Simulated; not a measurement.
**SrIr₂ in the MgCu2-type structure**

**What was measured.** “Strong-coupling superconductivity of SrIr2 and SrRh2: Phonon engineering of metallic Ir and Rh”, 2021, arxiv:2108.03692 reports, for a powder of SrIr2 at 300 K: lattice constant a 7.7932 ± 0.0001 Å.

Level of theory: DFT, PBE, scalar-relativistic, no spin polarisation; plane waves to 420 eV with PAW datasets, Γ-centred 6×6×6 mesh, 0.05 eV Gaussian smearing. The datasets are the program's generated set soft_2.

```xyz
6
Lattice="0.0000 3.8721 3.8721 3.8721 0.0000 3.8721 3.8721 3.8721 0.0000" Properties=species:S:1:pos:R:3 pbc="T T T"
Sr    5.8082    5.8082    5.8082
Sr    3.8721    3.8721    3.8721
Ir    0.9680    0.9680    0.9680
Ir    0.9680    2.9041    2.9041
Ir    2.9041    0.9680    2.9041
Ir    2.9041    2.9041    0.9680
```

The compound is reported in the structure type of the start.

The geometry was relaxed with PBE and stays fixed; the gap of the first row includes a band path, the others are on their meshes. A negative pressure means that the level wants a smaller cell.

```tsv
level	k-mesh	gap (eV)	P (GPa)	rough cost (core-min)
PBE	6×6×6	metal	0.0	–
```

Question: One more run on this cell gave a gap of zero (metallic), a pressure of -2.9 GPa. Which level was it?
A. PBE with spin–orbit coupling (6×6×6)
B. LDA (6×6×6)
C. r²SCAN (6×6×6, 500 eV)
D. PBEsol (6×6×6)

Answer: C.

Question: One more run on this cell gave a gap of zero (metallic), a pressure of -9.9 GPa. Which level was it?
A. LDA (6×6×6)
B. PBEsol (6×6×6)
C. PBE with spin–orbit coupling (6×6×6)
D. r²SCAN (6×6×6, 500 eV)

Answer: A.

The levels offered and not asked for:
```json
{"level": "PBE with spin–orbit coupling", "k-mesh": "6×6×6", "gap (eV)": "metal", "P (GPa)": "0.6", "rough cost (core-min)": "0.5"}
{"level": "PBEsol", "k-mesh": "6×6×6", "gap (eV)": "metal", "P (GPa)": "-6.2", "rough cost (core-min)": "0.06"}
```

**Reading the ladder.**

To first order a pressure P at this geometry moves the equilibrium volume by ΔV/V ≈ P/B0, with B0 = 148 GPa from PBE's equation of state: PBE with spin–orbit coupling 0.57/147.8 = +0.4 %, about 19.4 Å³/atom; r²SCAN −2.93/147.8 = −2.0 %, about 19.0 Å³/atom; PBEsol −6.25/147.8 = −4.2 %, about 18.5 Å³/atom; LDA −9.86/147.8 = −6.7 %, about 18.1 Å³/atom (from 19.35). These are estimates, not relaxations, and those over 6 % overshoot where the cell shrinks, since it stiffens.

The pressures rise from LDA over PBEsol to PBE. The gradient terms favour an uneven density and so weaken the binding; PBEsol's are smaller than PBE's, and LDA has none.

**Against experiment.** A measured lattice constant a of SrIr2 is 7.7932 Å (300 K; powder; “Strong-coupling superconductivity of SrIr2 and SrRh2: Phonon engineering of metallic Ir and Rh”, 2021, arxiv:2108.03692); the calculated 7.744 Å misses it by -0.6 %. The calculation is for a static lattice, without zero-point motion or thermal expansion.

Pressures are a third of the stress tensor's trace; costs are rough, on shared cores (Intel(R) Xeon(R) 6975P-C (Granite Rapids)).
